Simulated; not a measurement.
GaHCl₂: Coordination and Cl-37 quadrupole coupling

Cell: a computed structure from the Materials Project (it need not be an observed phase), atoms as given.

Space group C2/c (No. 15); a = 6.3512, b = 12.0119, c = 10.0317 Å, β = 91.92°.

| site | Wyckoff | site symmetry | x | y | z |
| --- | --- | --- | --- | --- | --- |
| Ga | 8f | 1 | 0.1949 | 0.1321 | 0.5770 |
| H | 8f | 1 | 0.3656 | 0.0563 | 0.6353 |
| Cl9 | 8f | 1 | 0.8572 | 0.1112 | 0.5847 |
| Cl13 | 8f | 1 | 0.2557 | 0.1825 | 0.3577 |

One atom of each set is listed; the run and its k-mesh use a cell of 16 atoms with edges of 6.79, 6.79, 10.03 Å.

Computed with an electronic-structure code: DFT, r2SCAN, plane waves and PAW, scalar-relativistic, 500 eV cutoff, Γ-centred 5×5×3 k-points, Fermi–Dirac smearing 0.02 eV.

Q(Cl-37) = -63.93 mb.

Task: Rank these Cl sites by |C_Q|, smallest first.
A. Cl13: 2 Ga at 2.33–2.34 Å, angle 90°
B. Cl9: 1 Ga at 2.16 Å

Result: A (21.4 MHz, η = 0.38), B (27.5 MHz, η = 0.15).

At Cl13 V_zz stands upright on the plane of its two bonds (within 1°). At Cl9 V_zz points along its bond to Ga (within 1°). Like point charges on the first shell alone (each adding as 1/d³) would give the same order.

Run time: the run behind this (16 atoms in its input) needed 2.1 min of wall time on one thread of Arm Neoverse V1. The command was `dft run input.yaml --threads 1 --pin off --max-ram 2560MiB --backend cpu --events-out ev --progress --plain --runs-dir out`. The host was shared with other jobs. The program was a development build.
